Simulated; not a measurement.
Runs of the program on I. It takes space group Cmce (No. 64, orthorhombic). Conventional cell: a = 7.270 Å, b = 4.790 Å, c = 9.793 Å, α = 90.00°, β = 90.00°, γ = 90.00°. I (site symmetry m) has 1 I at 2.68 Å as nearest neighbours.

| task | level | spin | cell | k mesh | smearing | points for each segment of the path | gap on the mesh (eV) | pressure (GPa) | relaxed volume (Å³/atom) | largest force (eV/Å) |
| --- | --- | --- | --- | --- | --- | --- | --- | --- | --- | --- |
| relaxation of cell and atoms | PBE | off | relaxed | 7 × 7 × 3 | fermi-dirac 0.05 eV | - | 1.04 | 0.0 | 51.01 | - |
| relaxation of cell and atoms | LDA | off | relaxed | 7 × 7 × 3 | fermi-dirac 0.05 eV | - | 0.71 | 0.0 | 36.80 | 0.01 |
| band structure | PBEsol | off | as given | 7 × 7 × 3 | fermi-dirac 0.05 eV | 14 | 1.28 | 0.1 | - | 0.76 |
| band structure | LDA | off | as given | 7 × 7 × 3 | fermi-dirac 0.05 eV | 14 | 1.23 | -0.9 | - | 0.73 |
| band structure | PBEsol | SOC, no magnetisation | as given | 5 × 5 × 3 | fermi-dirac 0.05 eV | 14 | (c) | 0.4 | - | (b) |
| band structure | PBE | off | as given | 7 × 7 × 3 | fermi-dirac 0.05 eV | 14 | 1.33 | 1.8 | - | 0.86 |
| band structure | LDA | SOC, no magnetisation | as given | 5 × 5 × 3 | fermi-dirac 0.05 eV | 14 | 1.01 | -0.6 | - | 0.88 |
| relaxation of cell and atoms | PBEsol | off | relaxed | 7 × 7 × 3 | fermi-dirac 0.05 eV | - | 0.80 | 0.0 | 39.64 | - |
| single point | PBE | off | as given | 7 × 7 × 3 | gaussian 0.011 eV | - | 1.33 | 1.8 | - | 0.86 |
| band structure | PBE | SOC, no magnetisation | as given | 5 × 5 × 3 | fermi-dirac 0.05 eV | 14 | 1.11 | 2.1 | - | 1.00 |
| relaxation of cell and atoms | RPBE | off | relaxed | 7 × 7 × 3 | fermi-dirac 0.05 eV | - | 1.22 | 0.0 | 66.83 | - |
| band structure | RPBE | off | as given | 7 × 7 × 3 | fermi-dirac 0.05 eV | 14 | (a) | 3.2 | - | 0.85 |

Alike in all rows: potentials or basis built-in PAW; cutoff (eV) 420.

Q: Estimate the missing entries.

A: (a) 1.37; (b) 0.91; (c) 1.07.

Caveats: spin-orbit coupling is left out, which moves the levels of the heavy elements (some runs); the PAW data sets come from PBE, with cores solved anew for the run's functional, which leaves a small shift of forces and pressure (some runs); odd divisions of the mesh miss points on the zone boundary, where band edges often lie, so the gap on the mesh can be too wide (some runs); the plane-wave basis is chosen anew once the cell has moved, so the energies of steps on either side of that aren't comparable (some runs); the k mesh misses the band edges, so the gap on the mesh is wider than the one along the path (some runs); the volume moved by over 15 % (some runs); the volume moved by +20 % from the deposited cell, more than functionals usually miss (some runs).

A k mesh can miss the band edges, and rows without SOC leave out spin-orbit coupling on I.

Cost: 12 timed runs behind this (inputs of 4 atoms) took 5.7 s to 3.6 min of wall time each (median 40 s), on 2 threads of Intel Xeon Platinum 8375C (Ice Lake) or Intel Xeon Platinum 8488C (Sapphire Rapids). Of these: PBE single point, 5.7 s; RPBE band structure, 17 s; LDA band structure, 22 s; PBE cell relaxation, 53 s; PBE band structure with spin-orbit coupling, 3.5 min; LDA band structure with spin-orbit coupling, 3.6 min. Launch command: `dft run input.yaml --threads 2 --pin off --max-ram 5632MiB --backend cpu --events-out ev --progress --plain --runs-dir out`. The times give a sense of scale, and aren't a controlled comparison. The hosts were shared, and the program was a development build.
